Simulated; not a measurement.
**Ba3Nb2ZnO9: the band gap up the ladder of functionals**

The task here is to estimate one member of a computed series from the others.

Code: an electronic-structure code. PAW datasets, plane waves. No spin polarisation and no zero-point or thermal motion.

## The system as given

The cell was relaxed beforehand with r2SCAN.

The symmetry is P-3m1 (No. 164, trigonal); conventional cell a = 5.788 Å, c = 7.110 Å, 13.75 Å³ an atom. Around Ba lie 12 O at 2.90–2.91 Å; around Ba lie 12 O at 2.88–2.89 Å; around Nb lie 6 O at 1.92–2.09 Å; around Zn lie 6 O at 2.13 Å; around O lie 1 Nb at 1.92 Å and 1 Zn at 2.13 Å.

As a file:

```
CELL_PARAMETERS angstrom
5.78837 0.00000 0.00000
-2.89419 5.01288 0.00000
0.00000 0.00000 7.11035
ATOMIC_POSITIONS crystal
Ba 0.66667 0.33333 0.33511
Ba 0.33333 0.66667 0.66489
Ba 0.00000 0.00000 0.00000
Nb 0.33333 0.66667 0.17736
Nb 0.66667 0.33333 0.82264
Zn 0.00000 0.00000 0.50000
O 0.82777 0.17223 0.67577
O 0.82777 0.65555 0.67577
O 0.34445 0.17223 0.67577
O 0.65555 0.82777 0.32423
O 0.17223 0.34445 0.32423
O 0.17223 0.82777 0.32423
O 0.50000 0.00000 0.00000
O 0.00000 0.50000 0.00000
O 0.50000 0.50000 0.00000
```

The first run:

input.yaml

```yaml
crystal:
  lattice:
    - [5.7883717576, 0.0, 0.0]
    - [-2.8941858788, 5.0128769887, 0.0]
    - [0.0, 0.0, 7.1103482538]
  atoms:
    - { symbol: Ba, position: [0.6666666667, 0.3333333333, 0.3351139429] }
    - { symbol: Ba, position: [0.3333333333, 0.6666666667, 0.6648860571] }
    - { symbol: Ba, position: [0.0, 0.0, 0.0] }
    - { symbol: Nb, position: [0.3333333333, 0.6666666667, 0.177364778] }
    - { symbol: Nb, position: [0.6666666667, 0.3333333333, 0.822635222] }
    - { symbol: Zn, position: [0.0, 0.0, 0.5] }
    - { symbol: O, position: [0.827774933, 0.172225067, 0.6757684581] }
    - { symbol: O, position: [0.827774933, 0.6555498659, 0.6757684581] }
    - { symbol: O, position: [0.3444501341, 0.172225067, 0.6757684581] }
    - { symbol: O, position: [0.6555498659, 0.827774933, 0.3242315419] }
    - { symbol: O, position: [0.172225067, 0.3444501341, 0.3242315419] }
    - { symbol: O, position: [0.172225067, 0.827774933, 0.3242315419] }
    - { symbol: O, position: [0.5, 0.0, 0.0] }
    - { symbol: O, position: [0.0, 0.5, 0.0] }
    - { symbol: O, position: [0.5, 0.5, 0.0] }
kpoints:
  mp_grid: { grid: [6, 6, 4] }
  band_path:
    path:
      - [[0.0, 0.0, 0.0], [0.5, 3.133636267277e-18, -1.279334150903e-33], [0.3333333333333, 0.3333333333333, -2.345133910023e-33], [0.0, 0.0, 0.0], [5.35681255111e-51, 9.965251993644e-50, 0.5], [0.5, 3.133636267277e-18, 0.5], [0.3333333333333, 0.3333333333333, 0.5], [5.35681255111e-51, 9.965251993644e-50, 0.5]]
      - [[0.5, 3.133636267277e-18, 0.5], [0.5, 3.133636267277e-18, -1.279334150903e-33]]
      - [[0.3333333333333, 0.3333333333333, 0.5], [0.3333333333333, 0.3333333333333, -2.345133910023e-33]]
    npoints: 10
hamiltonian:
  xc: pbe
scf:
  occupations: { method: fermi_dirac, width: 0.02 }
  n_extra_bands: 7
output:
  forces: true
  stress: true
  eigenvalues: true
  write_density: true
  write_potential: true
  elf: true
  volumetric_format: npy
```

Among the steps run: PBE bands along the symmetry lines; r2SCAN; HSE06; PBE+SOC at the same geometry; Single point with PBE0.

One of the session's tables, all rows but one given; the rest of the session is left out.

| level | gap (eV) |
| --- | --- |
| PBE | 2.96 |
| r2SCAN | 3.36 |
| HSE06 | 4.35 |
| PBE+SOC | 2.94 |
| PBE0 | ? |

**Question.** Estimate the row for PBE0.

As computed: gap (eV): 5.11. In the column «gap (eV)» it is the highest.

Meshes: PBE 6×6×4, r2SCAN 6×6×4, HSE06 6×6×2, PBE+SOC 6×6×4, PBE0 6×6×2

Against HSE06, PBE is short by 1.39 eV, at 68 % of it, and r2SCAN 77 %. PBE0 lies 0.76 eV above HSE06, which differs from it by screening the long-range exchange.

To keep in mind: Warnings in the runs' records: stress scf threshold loose, stress exchange threshold loose.

Timing: 5 timed runs behind this (inputs of 15 atoms) took 8.2 s to 4 min of wall time each (median 44 s), on one NVIDIA H100 GPU, with 2 threads of AMD EPYC 7R13 (Zen 3). Among them: r2SCAN single point, 8.2 s; PBE band structure, 9.3 s; HSE06 single point, 3 min; PBE0 single point, 4 min. The times give a sense of scale, and aren't a controlled comparison. The hosts were shared, and the program was a development build.
